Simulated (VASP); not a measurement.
# Equation of state: plane-wave cutoff (eV) in 8 materials

VASP 6.6.1, equation of state. Wanted: equilibrium volume within 1 %; bulk modulus within 5 %.

Each entry is the loosest tested value from which on all tighter ones lie within half of the tolerance of the tightest run of that material's series.

| Material | Functional | Equilibrium volume: plane-wave cutoff (eV) | Bulk modulus: plane-wave cutoff (eV) |
|---|---|---|---|
| La (P6_3/mmc) | RPBE | 220 | 220 |
| Hf (Im-3m) | revPBE | 220 | 220 |
| Au (Cmcm) | PBEsol | 230 | 230 |
| RuAl (Pm-3m) | r2SCAN | 240 | 240 |
| NaCl (Fm-3m) | r2SCAN | 390 | 550 |
| ZnO (P4_2/mnm) | RPBE | 400 | 460 |
| SiO₂ (P3_121) | PBEsol | 400 | ≤ 320 |
| SiO₂ (P3_221) | AM05 | 400 | ≤ 320 |

A ≤ means that even the loosest run tried was enough; a > means that the value before the tightest run was still off, so the need isn't settled.

Cost: 8 timed runs behind this took 20 to 44 min of wall time each (median 23 min), on 1 to 8 MPI ranks of various AMD EPYC and Intel Xeon processors. The hosts were shared with other jobs, which can slow a run.
